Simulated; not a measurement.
Input and command of a calculation (plane waves; scalar-relativistic PAW potentials unless the input names others):

```yaml
crystal:
  lattice:
    - [3.926, 0.0, 0.0]
    - [0.0, 3.926, 0.0]
    - [0.0, 0.0, 3.926]
  atoms:
    - { symbol: Hf, position: [0.0, 0.0, 0.0], spin: 2.0 }
    - { symbol: Ir, position: [0.0, 0.5, 0.5] }
    - { symbol: Ir, position: [0.5, 0.0, 0.5] }
    - { symbol: Ir, position: [0.5, 0.5, 0.0] }
basis:
  ecutwfc: 420
kpoints:
  mp_grid: { grid: [12, 12, 12] }
hamiltonian:
  xc: pbe
scf:
  occupations: { method: gaussian, width: 0.1 }
  max_iter: 60
output:
  forces: true
  eigenvalues: true
  stress: true
```

```bash
dft run input.yaml --threads 1 --pin off --max-ram 2560MiB --backend cpu --events-out ev --progress --plain --runs-dir out
```

Will this input run?

The program refuses it, because of a moment without spin polarisation (crystal.atoms[0].spin: not typed → 2.0). Without that key it is accepted.

Abridged log:
```
Error: inconsistent input (magnetization.spin_polarized): false but per-atom `spin:`, `per_species`, `initial_magnetization`, `magnetic_field`, or `spin_locking` is set
```